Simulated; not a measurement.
# SrIr2: a prediction, then the measurements

The calculation used DFT PBE, scalar-relativistic, plane waves, PAW.

Cutoff 420 eV; k points 8×8×8 on the computed 6-atom cell (Γ-centred); Gaussian smearing, width 0.10 eV; no spin polarisation.

Relaxed structure, symmetry kept:

```
CELL_PARAMETERS angstrom
0.00000 3.87282 3.87282
3.87282 0.00000 3.87282
3.87282 3.87282 0.00000
ATOMIC_POSITIONS crystal
Sr 0.00000 0.00000 0.00000
Sr 0.25000 0.25000 0.25000
Ir 0.62500 0.62500 0.62500
Ir 0.12500 0.62500 0.62500
Ir 0.62500 0.62500 0.12500
Ir 0.62500 0.12500 0.62500
```

```
Space group                                                       : Fd-3m (No. 227)
Volume per atom                                                   : 19.36 Å³
Formation energy from the elements' standard states (uncorrected) : -0.255 eV/atom
Kohn–Sham band gap                                                : none (metal)
Density of states at the Fermi level                              : 7.78 states/eV per cell
Löwdin character within 0.5 eV of the Fermi level                 : Ir 5d 92 %, unprojected 5 %
Bulk modulus                                                      : 148 GPa
Its pressure derivative                                           : 4.8
Bader charges (e)                                                 : Sr (2 in the cell) 1.28, Ir (4 in the cell) -0.64
```

Spin-orbit coupling is left out, which matters for the bands of heavy elements.

**Experimental background.**

From “Strong-coupling superconductivity of SrIr2 and SrRh2: Phonon engineering of metallic Ir and Rh”, 2021, arxiv:2108.03692, for a powder of SrIr2 at 300 K: lattice constant a 7.7932 ± 0.0001 Å.

Against the measured lattice constant a of SrIr2, 7.7932 Å (300 K; powder; the paper above), the calculated 7.746 Å is off by -0.6 %. The calculation is for 0 K without zero-point motion.

Cost: 9 runs of about 2.8 core-minutes in all, on Arm Neoverse V2 (shared hosts).